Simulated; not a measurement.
Mg: changes ranked by their effect on the pressure

```yaml
crystal:
  lattice:
    - [3.20927, 0.00000, 0.00000]
    - [-1.60464, 2.77931, 0.00000]
    - [0.00000, 0.00000, 5.21033]
  atoms:
    - { symbol: Mg, position: [0.33333, 0.66667, 0.25000] }
    - { symbol: Mg, position: [0.66667, 0.33333, 0.75000] }
```

Atom numbers follow the list: Mg1, Mg2.

The cell is COD entry 9008506, as deposited and not checked against the literature; nothing was relaxed.

These are results of DFT, PBE, all-electron LAPW, scalar-relativistic, not measurements.

Sampling and basis: a Γ-centred 12×12×7 k mesh, Fermi–Dirac smearing of 0.05 eV, basis error target 1 meV/atom, no spin polarisation.

In this reference run the pressure is -0.5 GPa (positive in compression). Each change below is made alone, on the same k mesh, with fractional coordinates held unless an atom is moved; x, y and z are the Cartesian axes.

(1) Order the changes by the shift of the pressure, most negative first.
A. functional lda
B. functional r2scan
C. volume scaled by 0.98
D. atom 2 (Mg) moved by (0.2000, 0.0000, 0.0000) Å

Results:

(1) A (-2.0 GPa), B (-0.6 GPa), D (+0.1 GPa), C (+0.7 GPa).

Run times: 5 timed runs behind this (inputs of 2 atoms) needed 4.8 to 11 s of wall time each (median 6 s), on one thread of Arm Neoverse V2 (where recorded). Launch command of the longest: `dft run input.yaml --threads 1 --pin off --max-ram 2048MiB --backend cpu --events-out ev --progress --plain --runs-dir out`. Some hosts were shared with other jobs. The program was a development build.
